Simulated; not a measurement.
As2O3: gradients before and after relaxing the atoms

Start: a structure deposited in the COD.

Space group Fd-3m:1 (No. 227); a = 11.0771 Å.

| site | Wyckoff | site symmetry | x | y | z |
| --- | --- | --- | --- | --- | --- |
| As | 32e | .3m | 0.3965 | 0.3965 | 0.8965 |
| O | 48f | 2.mm | 0.5760 | 0.7500 | 0.2500 |

One atom of each set is listed; the run and its k-mesh use a cell of 20 atoms with edges of 7.83, 7.83, 7.83 Å.

Method: Kohn–Sham DFT, PBE, plane waves and PAW, scalar-relativistic, 420 eV cutoff, Γ-centred 3×3×3 k-points, Fermi–Dirac smearing 0.02 eV.

The largest force at the start is 0.66 eV/Å. Relaxing the ions at fixed cell moves them by 0.042 Å at most (atom 18, O) and 0.035 Å rms. End positions:

As (0.3956, 0.3956, 0.8956)
O (0.5722, 0.7500, 0.2500)

| site | moved (Å) | first shell before | first shell after | V_zz before (10²¹ V/m²) | η before |
| --- | --- | --- | --- | --- | --- |
| As | 0.017 | 3 O at 1.80 Å | 3 O at 1.83 Å | -27.4 | 0.00 |
| O | 0.042 | 2 As at 1.80 Å, angle 129° | 2 As at 1.83 Å, angle 127° | 11.95 | 0.68 |

**Question.** How do the gradients change?

**Answer.** 

```csv
site,V_zz after,η after,change of V_zz
As,-25.7,0.00,+1.64
O,11.62,0.83,-0.33
```

The largest change of V_zz is on As, from -27.4 to -25.7. In per cent, |V_zz| changes by -6 on As, -3 on O (all sites that start above 0.5).

Of two timed runs behind this (inputs of 20 atoms), the shorter took 14 s of wall time and the longer 36 s, on one thread of Intel Xeon 6975P-C (Granite Rapids). Launch command: `dft run input.yaml --threads 1 --pin off --max-ram 2560MiB --backend cpu --events-out ev --progress --plain --runs-dir out`. The hosts were shared, and the program was a development build.
